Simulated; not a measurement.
Equation of state of In2HgTe4

A database entry relaxed whole under r2SCAN (I-4):

```
CELL_PARAMETERS angstrom
-3.17651 3.17651 6.29095
3.17651 -3.17651 6.29095
3.17651 3.17651 -6.29095
ATOMIC_POSITIONS crystal
In 0.75000 0.25000 0.50000
In 0.50000 0.50000 0.00000
Hg 0.00000 0.00000 0.00000
Te 0.36794 0.41108 0.50540
Te 0.58892 0.09432 0.95686
Te 0.90568 0.86254 0.49460
Te 0.13746 0.63206 0.04314
```

The cell was scaled uniformly, its shape held, and the atoms relaxed at each volume with plane-wave PAW DFT (r2SCAN, 500 eV, 6×6×6 Γ-centred mesh, fermi-dirac occupations of width 0.020 eV; no spin, no spin-orbit coupling). One row is withheld.

```tsv
volume (Å³/atom)	energy over the lowest (meV/atom)	pressure (GPa)
34.096	11.9	1.87
34.822	?	?
35.547	1.2	0.54
36.273	0.0	0.00
36.998	1.1	-0.48
37.723	4.2	-0.92
38.449	9.2	-1.31
```

Fit the pressures of the other rows to the third-order Birch-Murnaghan form.

With f = [(V₀/V)^(2/3) − 1]/2 and P = 3B₀f(1 + 2f)^(5/2)[1 + 3(B₀′ − 4)f/2], least squares gives V₀ = 36.27 Å³ an atom, B₀ = 25.9 GPa and B₀′ = 5.0; the rows miss the fit by less than 0.01 GPa. The slope of the energies differs from these pressures by less than 0.05 GPa.

What does the withheld row hold?

The fit gives 1.17 GPa at 34.822 Å³; the run gave 1.14 GPa and 5.1 meV an atom.

Caveats: the shape of the cell was held, so B₀ is an upper bound where the axes differ in stiffness; 0 K, fixed nuclei; the symmetry was kept, and this need not be the phase that is stable at 0 K; one mesh for all volumes; the relaxed cell lies far from the entry, by an error of the functional or of the entry; pressure is positive in compression.

Cost: 8 timed runs behind this (inputs of 7 atoms) took 2.2 to 3.8 min of wall time each (median 3.3 min), on 2 threads of Intel Xeon Platinum 8488C (Sapphire Rapids). Launch command: `dft run input.yaml --threads 2 --pin off --max-ram 5632MiB --backend cpu --events-out ev --progress --plain --runs-dir out`. The hosts were shared, so the times are rough. The program was a development build.
